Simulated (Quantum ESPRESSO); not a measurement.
# SnS2 (Berndtite-2T) (P-3m1) in Quantum ESPRESSO: notebook, part 2 of 2

Quantum ESPRESSO 7.5.

## 4. Single point, PBEsol (volume scaled by 1.04)

The input, scf.in:

```
&CONTROL
  calculation = 'scf'
  prefix = 'pwscf'
  outdir = './tmp'
  pseudo_dir = './pseudo'
/
&SYSTEM
  ibrav = 0
  nat = 3
  ntyp = 2
  ecutwfc = 72
  nbnd = 20
  occupations = 'smearing'
  smearing = 'fd'
  degauss = 0.00367493
  force_symmorphic = .true.
/
&ELECTRONS
  conv_thr = 6d-10
  electron_maxstep = 120
  mixing_beta = 0.5
/
ATOMIC_SPECIES
Sn   118.7100 Sn.upf
S     32.0600 S.upf
CELL_PARAMETERS angstrom
   3.6868870705    0.0000000000    0.0000000000
  -1.8434435353    3.1929378640    0.0000000000
   0.0000000000    0.0000000000    5.9452193816
ATOMIC_POSITIONS crystal
Sn     0.0000000000    0.0000000000    0.0000000000
S      0.6666666667    0.3333333333    0.7500000000
S      0.3333333333    0.6666666667    0.2500000000
K_POINTS automatic
12 12 6 0 0 0
```

The input, nscf.in:

```
&CONTROL
  calculation = 'nscf'
  prefix = 'pwscf'
  outdir = './tmp'
  pseudo_dir = './pseudo'
/
&SYSTEM
  ibrav = 0
  nat = 3
  ntyp = 2
  ecutwfc = 72
  nbnd = 93
  occupations = 'fixed'
  force_symmorphic = .true.
/
&ELECTRONS
  conv_thr = 1d-08
  diago_full_acc = .true.
  diago_thr_init = 1d-06
/
ATOMIC_SPECIES
Sn   118.7100 Sn.upf
S     32.0600 S.upf
CELL_PARAMETERS angstrom
   3.6868870705    0.0000000000    0.0000000000
  -1.8434435353    3.1929378640    0.0000000000
   0.0000000000    0.0000000000    5.9452193816
ATOMIC_POSITIONS crystal
Sn     0.0000000000    0.0000000000    0.0000000000
S      0.6666666667    0.3333333333    0.7500000000
S      0.3333333333    0.6666666667    0.2500000000
K_POINTS automatic
3 3 2 0 0 0
```

Potentials or basis: PseudoDojo 0.4.1 SR PBEsol standard.

Started as:

```console
$ OMP_NUM_THREADS=1 pw.x -in scf.in > scf.out
$ OMP_NUM_THREADS=1 pw.x -in nscf.in > nscf.out
```

scf.out:

```text
This program is part of the open-source Quantum ESPRESSO suite
     for quantum simulation of materials; please cite
[... 9 lines left out ...]
     --------------------
     sticks:   dense  smooth     PW     G-vecs:    dense   smooth      PW
     Sum         955     955    283                38971    38971    6087

     Using Slab Decomposition

     bravais-lattice index     =            0
     lattice parameter (alat)  =       6.9672  a.u.
     unit-cell volume          =     472.2966 (a.u.)^3
     number of atoms/cell      =            3
     number of atomic types    =            2
     number of electrons       =        26.00
     number of Kohn-Sham states=           20
     kinetic-energy cutoff     =      72.0000  Ry
     charge density cutoff     =     288.0000  Ry
     scf convergence threshold =      6.0E-10
     mixing beta               =       0.5000
     number of iterations used =            8  plain     mixing
     Exchange-correlation= PBESOL
                           (   1   4  10   8   0   0   0)

     celldm(1)=   6.967207  celldm(2)=   0.000000  celldm(3)=   0.000000
     celldm(4)=   0.000000  celldm(5)=   0.000000  celldm(6)=   0.000000

     crystal axes: (cart. coord. in units of alat)
               a(1) = (   1.000000   0.000000   0.000000 )
               a(2) = (  -0.500000   0.866025   0.000000 )
               a(3) = (   0.000000   0.000000   1.612531 )

     reciprocal axes: (cart. coord. in units 2 pi/alat)
               b(1) = (  1.000000  0.577350 -0.000000 )
               b(2) = (  0.000000  1.154701  0.000000 )
               b(3) = (  0.000000 -0.000000  0.620143 )

     PseudoPot. # 1 for Sn read from file:
     Sn.upf
     Pseudo is Norm-conserving + core correction, Zval = 14.0
     Generated using ONCVPSP code by D. R. Hamann
     Using radial grid of 1628 points,  6 beta functions with:
                l(1) =   0
                l(2) =   0
                l(3) =   1
                l(4) =   1
                l(5) =   2
                l(6) =   2

     PseudoPot. # 2 for S  read from file:
     S.upf
     Pseudo is Norm-conserving + core correction, Zval =  6.0
     Generated using ONCVPSP code by D. R. Hamann
     Using radial grid of 1146 points,  6 beta functions with:
                l(1) =   0
                l(2) =   0
                l(3) =   1
                l(4) =   1
                l(5) =   2
                l(6) =   2

     atomic species   valence    mass     pseudopotential
     Sn               14.00   118.71000     Sn( 1.00)
     S                 6.00    32.06000     S ( 1.00)

     12 Sym. Ops., with inversion, found

   Cartesian axes

     site n.     atom                  positions (alat units)
         1        Sn     tau(   1) = (   0.0000000   0.0000000   0.0000000  )
         2        S      tau(   2) = (   0.5000000   0.2886751   1.2093982  )
         3        S      tau(   3) = (  -0.0000000   0.5773503   0.4031327  )

     number of k points=   100  Fermi-Dirac smearing, width (Ry)=  0.0037

     Number of k-points >= 100: set verbosity='high' to print them.

     Dense  grid:    38971 G-vectors     FFT dimensions: (  40,  40,  64)

     Initial potential from superposition of free atoms

     starting charge      25.9985, renormalised to      26.0000
     Starting wfcs are   17 randomized atomic wfcs +    3 random wfcs

     Self-consistent Calculation

     iteration #  1     ecut=    72.00 Ry     beta= 0.50
     Davidson diagonalization with overlap
     ethr =  1.00E-02,  avg # of iterations =  5.2

     Threshold (ethr) on eigenvalues was too large:
     Diagonalizing with lowered threshold

     Davidson diagonalization with overlap
     ethr =  4.54E-04,  avg # of iterations =  2.6

     total energy              =    -201.38936450 Ry
     estimated scf accuracy    <       0.11620117 Ry

     iteration #  2     ecut=    72.00 Ry     beta= 0.50
     Davidson diagonalization with overlap
     ethr =  4.47E-04,  avg # of iterations =  2.2

     total energy              =    -201.41234637 Ry
     estimated scf accuracy    <       0.02551558 Ry

     iteration #  3     ecut=    72.00 Ry     beta= 0.50
     Davidson diagonalization with overlap
     ethr =  9.81E-05,  avg # of iterations =  4.0

     total energy              =    -201.41782759 Ry
     estimated scf accuracy    <       0.00304493 Ry

     iteration #  4     ecut=    72.00 Ry     beta= 0.50
     Davidson diagonalization with overlap
     ethr =  1.17E-05,  avg # of iterations =  5.0

     total energy              =    -201.41812087 Ry
     estimated scf accuracy    <       0.00031347 Ry

     iteration #  5     ecut=    72.00 Ry     beta= 0.50
     Davidson diagonalization with overlap
     ethr =  1.21E-06,  avg # of iterations =  3.5

     total energy              =    -201.41813474 Ry
     estimated scf accuracy    <       0.00000687 Ry

     iteration #  6     ecut=    72.00 Ry     beta= 0.50
     Davidson diagonalization with overlap
     ethr =  2.64E-08,  avg # of iterations =  3.0

     total energy              =    -201.41813777 Ry
     estimated scf accuracy    <       0.00000054 Ry

     iteration #  7     ecut=    72.00 Ry     beta= 0.50
     Davidson diagonalization with overlap
     ethr =  2.09E-09,  avg # of iterations =  2.4

     total energy              =    -201.41813788 Ry
     estimated scf accuracy    <       0.00000005 Ry

     iteration #  8     ecut=    72.00 Ry     beta= 0.50
     Davidson diagonalization with overlap
     ethr =  2.07E-10,  avg # of iterations =  2.7

     total energy              =    -201.41813790 Ry
     estimated scf accuracy    <       0.00000002 Ry

     iteration #  9     ecut=    72.00 Ry     beta= 0.50
     Davidson diagonalization with overlap
     ethr =  6.97E-11,  avg # of iterations =  2.0

     total energy              =    -201.41813790 Ry
     estimated scf accuracy    <          1.3E-09 Ry

     iteration # 10     ecut=    72.00 Ry     beta= 0.50
     Davidson diagonalization with overlap
     ethr =  4.83E-12,  avg # of iterations =  2.3

     End of self-consistent calculation

     Number of k-points >= 100: set verbosity='high' to print the bands.

     the Fermi energy is     6.8528 ev

!    total energy              =    -201.41813790 Ry
     estimated scf accuracy    <          5.5E-11 Ry
     smearing contrib. (-TS)   =      -0.00000002 Ry
     internal energy E=F+TS    =    -201.41813788 Ry

     The total energy is F=E-TS. E is the sum of the following terms:
     one-electron contribution =     -86.21710256 Ry
     hartree contribution      =      57.09455957 Ry
     xc contribution           =     -56.24999837 Ry
     ewald contribution        =    -116.04559652 Ry

     convergence has been achieved in  10 iterations

=------------------------------------------------------------------------------=
   JOB DONE.
=------------------------------------------------------------------------------=
```

It took 2.9 min on 1 thread of Arm Neoverse V1, shared host; peak memory 0.21 GiB.

Results:

```
Band gap on the k mesh, mean-field level : 1.62 eV, direct
```

Caveat: the k mesh is coarse (spacing up to 0.66 Å⁻¹), so the values aren't converged; spin-orbit coupling is left out, which moves the levels of the heavy elements; an odd mesh through Γ misses points on the zone boundary, where band edges often lie.

## 5. Single point, PBEsol (volume scaled by 1.08)

Edit scf.in of step 4 so:

```diff
@@ -26,5 +26,5 @@
 CELL_PARAMETERS angstrom
-   3.6868870705    0.0000000000    0.0000000000
-  -1.8434435353    3.1929378640    0.0000000000
-   0.0000000000    0.0000000000    5.9452193816
+   3.7335614820    0.0000000000    0.0000000000
+  -1.8667807410    3.2333590900    0.0000000000
+   0.0000000000    0.0000000000    6.0204833131
 ATOMIC_POSITIONS crystal
```

Edit nscf.in of step 4 so:

```diff
@@ -24,5 +24,5 @@
 CELL_PARAMETERS angstrom
-   3.6868870705    0.0000000000    0.0000000000
-  -1.8434435353    3.1929378640    0.0000000000
-   0.0000000000    0.0000000000    5.9452193816
+   3.7335614820    0.0000000000    0.0000000000
+  -1.8667807410    3.2333590900    0.0000000000
+   0.0000000000    0.0000000000    6.0204833131
 ATOMIC_POSITIONS crystal
```

Potentials or basis: PseudoDojo 0.4.1 SR PBEsol standard.

Started as:

```console
$ OMP_NUM_THREADS=1 pw.x -in scf.in > scf.out
$ OMP_NUM_THREADS=1 pw.x -in nscf.in > nscf.out
```

scf.out:

```text
This program is part of the open-source Quantum ESPRESSO suite
     for quantum simulation of materials; please cite
[... 9 lines left out ...]
     --------------------
     sticks:   dense  smooth     PW     G-vecs:    dense   smooth      PW
     Sum         979     979    295                40267    40267    6351

     Using Slab Decomposition

     bravais-lattice index     =            0
     lattice parameter (alat)  =       7.0554  a.u.
     unit-cell volume          =     490.4618 (a.u.)^3
     number of atoms/cell      =            3
     number of atomic types    =            2
     number of electrons       =        26.00
     number of Kohn-Sham states=           20
     kinetic-energy cutoff     =      72.0000  Ry
     charge density cutoff     =     288.0000  Ry
     scf convergence threshold =      6.0E-10
     mixing beta               =       0.5000
     number of iterations used =            8  plain     mixing
     Exchange-correlation= PBESOL
                           (   1   4  10   8   0   0   0)

     celldm(1)=   7.055409  celldm(2)=   0.000000  celldm(3)=   0.000000
     celldm(4)=   0.000000  celldm(5)=   0.000000  celldm(6)=   0.000000

     crystal axes: (cart. coord. in units of alat)
               a(1) = (   1.000000   0.000000   0.000000 )
               a(2) = (  -0.500000   0.866025   0.000000 )
               a(3) = (   0.000000   0.000000   1.612531 )

     reciprocal axes: (cart. coord. in units 2 pi/alat)
               b(1) = (  1.000000  0.577350 -0.000000 )
               b(2) = (  0.000000  1.154701  0.000000 )
               b(3) = (  0.000000 -0.000000  0.620143 )

     PseudoPot. # 1 for Sn read from file:
     Sn.upf
     Pseudo is Norm-conserving + core correction, Zval = 14.0
     Generated using ONCVPSP code by D. R. Hamann
     Using radial grid of 1628 points,  6 beta functions with:
                l(1) =   0
                l(2) =   0
                l(3) =   1
                l(4) =   1
                l(5) =   2
                l(6) =   2

     PseudoPot. # 2 for S  read from file:
     S.upf
     Pseudo is Norm-conserving + core correction, Zval =  6.0
     Generated using ONCVPSP code by D. R. Hamann
     Using radial grid of 1146 points,  6 beta functions with:
                l(1) =   0
                l(2) =   0
                l(3) =   1
                l(4) =   1
                l(5) =   2
                l(6) =   2

     atomic species   valence    mass     pseudopotential
     Sn               14.00   118.71000     Sn( 1.00)
     S                 6.00    32.06000     S ( 1.00)

     12 Sym. Ops., with inversion, found

   Cartesian axes

     site n.     atom                  positions (alat units)
         1        Sn     tau(   1) = (   0.0000000   0.0000000   0.0000000  )
         2        S      tau(   2) = (   0.5000000   0.2886751   1.2093982  )
         3        S      tau(   3) = (  -0.0000000   0.5773503   0.4031327  )

     number of k points=   100  Fermi-Dirac smearing, width (Ry)=  0.0037

     Number of k-points >= 100: set verbosity='high' to print them.

     Dense  grid:    40267 G-vectors     FFT dimensions: (  40,  40,  64)

     Initial potential from superposition of free atoms

     starting charge      25.9985, renormalised to      26.0000
     Starting wfcs are   17 randomized atomic wfcs +    3 random wfcs

     Self-consistent Calculation

     iteration #  1     ecut=    72.00 Ry     beta= 0.50
     Davidson diagonalization with overlap
     ethr =  1.00E-02,  avg # of iterations =  5.2

     Threshold (ethr) on eigenvalues was too large:
     Diagonalizing with lowered threshold

     Davidson diagonalization with overlap
     ethr =  4.66E-04,  avg # of iterations =  2.4

     total energy              =    -201.38359401 Ry
     estimated scf accuracy    <       0.11839899 Ry

     iteration #  2     ecut=    72.00 Ry     beta= 0.50
     Davidson diagonalization with overlap
     ethr =  4.55E-04,  avg # of iterations =  2.2
[... 50 lines left out ...]
     total energy              =    -201.41450064 Ry
     estimated scf accuracy    <          1.4E-09 Ry

     iteration # 10     ecut=    72.00 Ry     beta= 0.50
     Davidson diagonalization with overlap
     ethr =  5.54E-12,  avg # of iterations =  2.0

     End of self-consistent calculation

     Number of k-points >= 100: set verbosity='high' to print the bands.

     the Fermi energy is     6.3341 ev

!    total energy              =    -201.41450064 Ry
     estimated scf accuracy    <          8.7E-11 Ry
     smearing contrib. (-TS)   =      -0.00000004 Ry
     internal energy E=F+TS    =    -201.41450060 Ry

     The total energy is F=E-TS. E is the sum of the following terms:
     one-electron contribution =     -88.38143939 Ry
     hartree contribution      =      57.74548425 Ry
     xc contribution           =     -56.18367098 Ry
     ewald contribution        =    -114.59487448 Ry

     convergence has been achieved in  10 iterations

=------------------------------------------------------------------------------=
   JOB DONE.
=------------------------------------------------------------------------------=
```

nscf.out:

```text
This program is part of the open-source Quantum ESPRESSO suite
     for quantum simulation of materials; please cite
         "P. Giannozzi et al., J. Phys.:Condens. Matter 21 395502 (2009);
         "P. Giannozzi et al., J. Phys.:Condens. Matter 29 465901 (2017);
         "P. Giannozzi et al., J. Chem. Phys. 152 154105 (2020);
[... 184 lines left out ...]
    50.5227  50.5227  52.2993  53.1343  53.1343  55.5151  55.6303  56.0179
    56.0179  56.7777  56.7777  57.3472  57.5936  57.5936  57.8995  58.9072
    58.9072  59.7214  59.7214  60.5091  61.1361

     highest occupied, lowest unoccupied level (ev):     5.7200    7.1488

=------------------------------------------------------------------------------=
   JOB DONE.
=------------------------------------------------------------------------------=
```

Run time: 2.9 min. Hardware: 1 thread of Arm Neoverse V1, shared host; peak memory 0.22 GiB.

What came out:

* Band gap on the k mesh, mean-field level: 1.43 eV, direct

Caveat: the k mesh is coarse (spacing up to 0.65 Å⁻¹), so the values aren't converged; spin-orbit coupling is left out, which moves the levels of the heavy elements; an odd mesh through Γ misses points on the zone boundary, where band edges often lie.

## 6. Summary

| cell | gap on the mesh (eV) |
| --- | --- |
| volume scaled by 0.96 | 1.91 |
| as given | 1.81 |
| volume scaled by 1.04 | 1.62 |
| volume scaled by 1.08 | 1.43 |

Alike in all rows: task single point; level PBEsol; potentials or basis PseudoDojo 0.4.1 SR PBEsol standard; no spin polarisation; k mesh 3 × 3 × 2; cutoff (eV) 980; smearing fixed; the mesh is coarse, so values aren't converged.

Caveats: all runs use coarse meshes; spin-orbit coupling is left out, which moves the levels of the heavy elements; an odd mesh through Γ misses points on the zone boundary, where band edges often lie.

Total energies depend on the potentials used, so only differences within one code and one set of settings carry meaning.
